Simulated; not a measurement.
## ScSi: equation of state with PBEsol

The system is ScSi.

```
CELL_PARAMETERS angstrom
1.99696 -4.95349 0.00000
1.99696 4.95349 0.00000
0.00000 0.00000 3.66745
ATOMIC_POSITIONS crystal
Sc 0.86079 0.13921 0.25000
Sc 0.13921 0.86079 0.75000
Si 0.58056 0.41944 0.25000
Si 0.41944 0.58056 0.75000
```

The cell is a database's computed one.

```json
{
 "Program": "unnamed code",
 "Task": "equation of state",
 "Functional": "PBEsol",
 "Potentials or basis": "built-in PAW",
 "Cutoff": "420 eV",
 "Density cutoff": "1680 eV",
 "k mesh": "7 × 7 × 7",
 "Occupations": "fermi-dirac, width 0.05 eV",
 "Spin": "no spin polarisation"
}
```

```json
{
  "Equilibrium volume": "17.65 Å³/atom",
  "Bulk modulus at fixed shape and positions": "109 GPa",
  "Pressure derivative of the bulk modulus": "4.1"
}
```

Energy against volume, from the lowest point:
```tsv
volume (Å³/atom)	energy (meV/atom)
17.051	7.10
17.413	0.83
17.776	0.00
18.139	4.08
18.502	12.58
18.865	25.06
19.227	41.13
```

All runs of the series together: 12 s on 2 threads of Intel(R) Xeon(R) 6975P-C (Granite Rapids) (shared host).

Caveat: the cell was scaled at fixed shape and fractional positions, which overstates the stiffness of a crystal with free parameters, most of all of layers and chains.
